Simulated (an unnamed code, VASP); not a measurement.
This is a calculation of ZrO2 for VASP 6.6.1.

File INCAR:

```
  ALGO = Normal
  EDIFF = 1E-7
  ENCUT = 520
  GGA = PE
  ISIF = 2
  ISMEAR = -1
  LASPH = True
  LCHARG = False
  LREAL = False
  LWAVE = False
  NBANDS = 33
  NELM = 80
  PREC = Accurate
  SIGMA = 0.05
```

File KPOINTS:

```
k-points
0
Gamma
  6 6 8
```

The input POSCAR:

```
ZrO2
1.0
    4.8677074977      0.0000000000      0.0000000000
    0.0000000000      4.8677074977      0.0000000000
    0.0000000000      0.0000000000      3.2587998175
Zr O
2 4
Direct
    0.4945740000      0.5103270000      0.4990240000
   -0.0091280000     -0.0099640000     -0.0083460000
    0.3067020000      0.6849030000     -0.0045420000
    0.8161710000      0.8011770000      0.4991300000
    0.1998330000      0.1953740000      0.5137250000
    0.6964910000      0.3080950000     -0.0007310000
```

Potentials or basis: VASP PAW PBE potentials, release 64 (Zr_sv, O).

The run is started by

```bash
$ cat potpaw_PBE.64/Zr_sv/POTCAR potpaw_PBE.64/O/POTCAR > POTCAR
$ mpirun -np 1 vasp_std > vasp.out
```

Question: Set up the same calculation for the unnamed code. Potentials there: unnamed-code PAW.

Answer: As run (the cutoff follows the program's own potentials):

Contents of input.yaml:

```yaml
crystal:
  lattice:
    - [4.8677074977, 0.0, 0.0]
    - [0.0, 4.8677074977, 0.0]
    - [0.0, 0.0, 3.2587998175]
  atoms:
    - { symbol: Zr, position: [0.494574, 0.510327, 0.499024] }
    - { symbol: Zr, position: [-0.009128, -0.009964, -0.008346] }
    - { symbol: O, position: [0.306702, 0.684903, -0.004542] }
    - { symbol: O, position: [0.816171, 0.801177, 0.49913] }
    - { symbol: O, position: [0.199833, 0.195374, 0.513725] }
    - { symbol: O, position: [0.696491, 0.308095, -0.000731] }
hamiltonian:
  xc: pbe
  pseudopotentials: { kind: paw }
kpoints:
  mp_grid: { grid: [6, 6, 8] }
scf:
  occupations: { method: fermi_dirac, width: 0.05 }
output:
  forces: true
  stress: true
  eigenvalues: true
```

Potentials or basis: unnamed-code PAW.

The run is started by

```bash
$ dft run input.yaml --threads 1 --pin off --max-ram 3584MiB --backend cpu --events-out ev --progress --plain --runs-dir out
```

Both were run:

|  | VASP | unnamed code | unnamed code less VASP |
| --- | --- | --- | --- |
| gap on the k mesh at the Fermi level (eV) | 3.45 | 3.46 | +0.008 |
| least direct gap on the mesh (eV) | 3.59 | 3.60 | +0.009 |
| pressure (GPa) | 4.1 | 3.8 | -0.32 |
| largest component of the traceless stress (GPa) | 1.41 | 1.25 | -0.165 |
| rms of the force components (eV/Å) | 0.610 | 0.604 | -0.0056 |

Atom by atom the forces differ by 0.009 eV/Å (rms over components). The functional is the same, so the differences come from potentials, cutoffs and numerics.

Caveats: the pressure holds a Pulay correction of +0.6 GPa for the finite cutoff (unnamed code). A k mesh can miss the band edges.

How long it took:

- unnamed code: 16 s of wall time on 1 thread of an Intel Xeon at 2.3 GHz, started by `dft run input.yaml --threads 1 --pin off --max-ram 3584MiB --backend cpu --events-out ev --progress --plain --runs-dir out`.

Each run was timed once on a host shared with other jobs, which can slow it. A run may also have computed things that aren't shown. The unnamed code was a development build.
